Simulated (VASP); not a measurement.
# Cr (P6_3/mmc) in VASP: notebook, part 2 of 2

VASP 6.6.1.

### 3 Single point, PBEsol, collinear spin, ferromagnetic start

INCAR reads:

```
SYSTEM = Cr
ADDGRID = .FALSE.
ALGO = Normal
EDIFF = 1E-6
ENCUT = 350
GGA = PS
ISIF = 2
ISMEAR = 1
ISPIN = 2
LASPH = .TRUE.
LCHARG = .FALSE.
LMAXMIX = 4
LORBIT = 11
LREAL = .FALSE.
LWAVE = .FALSE.
MAGMOM = 3 3
NELM = 100
PREC = Accurate
SIGMA = 0.1
```

KPOINTS reads:

```
k-points
0
G
  12 12 7
  0 0 0
```

POSCAR reads:

```
Cr
1.0
    2.7140000000      0.0000000000      0.0000000000
   -1.3570000000      2.3503929459      0.0000000000
    0.0000000000      0.0000000000      4.4100000000
Cr
2
Direct
    0.6666666667      0.3333333333      0.7500000000
    0.3333333333      0.6666666667      0.2500000000
```

Potentials or basis: VASP PAW PBE potentials, release 64 (Cr_pv).

Started as:

```bash
$ cat potpaw_PBE.64/Cr_pv/POTCAR > POTCAR
$ mpirun -np 1 vasp_std > vasp.out
```

OUTCAR:

```text
SYSTEM = Cr
   EDIFF = 1E-6
   ENCUT = 350
   GGA = PS
   ISIF = 2
   ISMEAR = 1
   ISPIN = 2
   LASPH = .TRUE.
   LORBIT = 11
   LREAL = .FALSE.
   NELM = 100
   PREC = Accurate

 Found     76 irreducible k-points:

 Following reciprocal coordinates:
            Coordinates               Weight
  0.000000  0.000000  0.000000      1.000000
  0.083333 -0.000000  0.000000      6.000000
  0.166667 -0.000000  0.000000      6.000000
  0.250000 -0.000000  0.000000      6.000000
  0.333333 -0.000000  0.000000      6.000000
  0.416667  0.000000  0.000000      6.000000
   k-points           NKPTS =     76   k-points in BZ     NKDIM =     76   number of bands    NBANDS=     19
   number of dos      NEDOS =    301   number of ions     NIONS =      2
   total plane-waves  NPLWV =   9072
   dimension x,y,z NGX =    18 NGY =   18 NGZ =   28
   dimension x,y,z NGXF=    36 NGYF=   36 NGZF=   56
   ions per type =               2
   NGX,Y,Z   is equivalent  to a cutoff of  11.03, 11.03, 10.56 a.u.
   NGXF,Y,Z  is equivalent  to a cutoff of  22.05, 22.05, 21.11 a.u.
 SYSTEM =  Cr
   PREC   = accura    normal or accurate (medium, high low for compatibility)
   ISTART =      0    job   : 0-new  1-cont  2-samecut
   ICHARG =      2    charge: 1-file 2-atom 10-const
   ISPIN  =      2    spin polarized calculation?
   LNONCOLLINEAR =      F non collinear calculations
   LSORBIT =      F    spin-orbit coupling
   LASPH  =      T    aspherical Exc in radial PAW
   ENCUT  =  350.0 eV  25.72 Ry    5.07 a.u.   4.14  4.14  6.73*2*pi/ulx,y,z
   NELM   =    100;   NELMIN=  2; NELMDL= -5     # of ELM steps
   EDIFF  = 0.1E-05   stopping-criterion for ELM
   LREAL  =      F    real-space projection
   EDIFFG = 0.1E-04   stopping-criterion for IOM
   NSW    =      0    number of steps for IOM
   IBRION =     -1    ionic relax: 0-MD 1-quasi-New 2-CG
   NFREE  =      0    steps in history (QN), initial steepest desc. (CG)
   ISIF   =      2    stress and relaxation
   ISYM   =      2    0-nonsym 1-usesym 2-fastsym
   POTIM  = 0.5000    time-step for ionic-motion
   TEBEG  =    0.0;   TEEND  =   0.0 temperature during run
   PSTRESS=    0.0 pullay stress
   NELECT =      24.0000    total number of electrons
   NUPDOWN=      -1.0000    fix difference up-down
   EMIN   =  10.00;   EMAX   =-10.00  energy-range for DOS
   EFERMI =   0.00;   METHOD = LEGACY
   ISMEAR =     1;   SIGMA  =   0.10  broadening in eV -4-tet -1-fermi 0-gaus
   EFERMI_NEDOS =   21; number of points for ismear=-14 and -15
   IALGO  =     38    algorithm
[... 33 lines left out ...]

 val. band max:        8.1438856971   @ k =   0.2500  -0.0000   0.0000
 cond. band min:       8.1481404630   @ k =   0.0000   0.0000   0.4286
 fundamental gap:      0.0042547658
 Fermi energy:         8.1475382189

 spin component 1

 k-point     1 :       0.0000    0.0000    0.0000
  band No.  band energies     occupation
      1     -35.1747      1.00000
      2     -34.8302      1.00000
      3     -34.8302      1.00000
      4     -34.7627      1.00000
      5     -34.7627      1.00000
      6     -34.6832      1.00000
[... 109 lines left out ...]
      6     -34.7830      1.00000
[... 11 lines left out ...]
     18      13.9729      0.00000
     19      14.9905      0.00000

 [... further k-points ...]

 spin component 2

 k-point     1 :       0.0000    0.0000    0.0000
  band No.  band energies     occupation
      1     -34.3786      1.00000
      2     -33.9483      1.00000
      3     -33.9483      1.00000
      4     -33.8796      1.00000
      5     -33.8796      1.00000
      6     -33.8764      1.00000
[... 109 lines left out ...]
      6     -33.9403      1.00000
[... 11 lines left out ...]
     18      14.5258      0.00000
     19      16.1867      0.00000

 [... further k-points ...]

------------------------ aborting loop because EDIFF is reached ----------------------------------------

  FORCE on cell =-STRESS in cart. coord.  units (eV):
  Direction    XX          YY          ZZ          XY          YZ          ZX
  --------------------------------------------------------------------------------------
  -------------------------------------------------------------------------------------
  Total       -5.9023791     -5.9023791     -5.2298038      0.0000000      0.0000000      0.0000000
  in kB     -336.1621179   -336.1621179   -297.8564900      0.0000000      0.0000000      0.0000000
  external PRESSURE =    -323.3935753 kB  Pullay stress =       0.0000000 kB

 VOLUME and BASIS-vectors are now :
 -----------------------------------------------------------------------------
  energy-cutoff  :      350.00
  volume of cell :       28.13
      direct lattice vectors                 reciprocal lattice vectors
     2.714000000  0.000000000  0.000000000     0.368459838  0.212730387  0.000000000
    -1.357000000  2.350392946  0.000000000     0.000000000  0.425460773  0.000000000
     0.000000000  0.000000000  4.410000000     0.000000000  0.000000000  0.226757370

 POSITION                                       TOTAL-FORCE (eV/Angst)
 -----------------------------------------------------------------------------------
      1.35700      0.78346      3.30750         0.000000     -0.000000      0.000000
     -0.00000      1.56693      1.10250         0.000000      0.000000      0.000000
 -----------------------------------------------------------------------------------
    total drift:                               -0.000000      0.000000     -0.000000

  FREE ENERGIE OF THE ION-ELECTRON SYSTEM (eV)
  ---------------------------------------------------
  free  energy   TOTEN  =       -18.9076319187 eV

  energy  without entropy=      -18.9077838797  energy(sigma->0) =      -18.90768257

 total charge

# of ion       s       p       d       tot
------------------------------------------
    1        0.376   6.281   4.051  10.708
    2        0.376   6.281   4.051  10.708
--------------------------------------------------
tot          0.752  12.563   8.103  21.417

 magnetization (x)

# of ion       s       p       d       tot
------------------------------------------
    1        0.001   0.025   0.835   0.861
    2        0.001   0.025   0.835   0.861
--------------------------------------------------
tot          0.002   0.050   1.670   1.722
```

OSZICAR:

```text
N       E                     dE             d eps       ncg     rms          rms(c)
DAV:   1     0.195812296600E+03    0.19581E+03   -0.12046E+04  5888   0.119E+03
DAV:   2    -0.147255853945E+02   -0.21054E+03   -0.20597E+03  5848   0.375E+02
DAV:   3    -0.212314147385E+02   -0.65058E+01   -0.63901E+01  6113   0.793E+01
DAV:   4    -0.213184945694E+02   -0.87080E-01   -0.87002E-01  7518   0.829E+00
DAV:   5    -0.213201376939E+02   -0.16431E-02   -0.16427E-02  6578   0.106E+00    0.193E+01
DAV:   6    -0.187060389060E+02    0.26141E+01   -0.17106E+01  5968   0.446E+01    0.543E+00
DAV:   7    -0.189014239538E+02   -0.19539E+00   -0.65248E-01  6307   0.746E+00    0.283E+00
DAV:   8    -0.189115627577E+02   -0.10139E-01   -0.29491E-02  6961   0.124E+00    0.102E+00
DAV:   9    -0.189064536497E+02    0.51091E-02   -0.10705E-02  6602   0.801E-01    0.339E-01
DAV:  10    -0.189074170723E+02   -0.96342E-03   -0.32457E-03  6299   0.442E-01    0.152E-01
DAV:  11    -0.189075811147E+02   -0.16404E-03   -0.17218E-04  7969   0.119E-01    0.744E-02
DAV:  12    -0.189076284756E+02   -0.47361E-04   -0.56496E-05  6327   0.705E-02    0.272E-02
DAV:  13    -0.189076315864E+02   -0.31107E-05   -0.10678E-05  6757   0.249E-02    0.108E-02
DAV:  14    -0.189076319187E+02   -0.33236E-06   -0.90492E-07  3832   0.856E-03
   1 F= -.18907632E+02 E0= -.18907683E+02  d E =0.151961E-03  mag=     1.8617
```

Wall time 36 s (1 thread of Intel Xeon Platinum 8488C (Sapphire Rapids), shared host); peak memory 0.15 GiB.

These settings aren't checked as converged: the numbers below hold their error.

Results:

| Property | Result |
| --- | --- |
| Free energy | -18.9076 eV |
| Pressure | -32.3 GPa |
| Band gap on the k mesh | none (metal or under the smearing width) |
| Net moment | 1.87 μB per cell |
| Site moments | Cr +0.86 μB |
| Valence electrons inside the program's atomic spheres | Cr 10.71 |

Caveat: the pressure on the cell as given is tens of GPa; the PAW data sets were made with another functional, which shifts forces and pressure a little.

### 4 The reference run

An earlier run on the cell as given: functional PBE; potentials or basis VASP PAW PBE potentials, release 64 (Cr_pv); cutoff 520 eV; k mesh 11 × 11 × 6; occupations fermi-dirac, width 0.05 eV; collinear spin, ferromagnetic start; starting moments [3.0, 3.0] μB.

- Pressure: -25.5 GPa
- Band gap on the k mesh: none (metal or under the smearing width)
- Net moment: 1.77 μB per cell
- Site moments: Cr +0.82 μB
- Valence electrons inside the program's atomic spheres: Cr 10.72
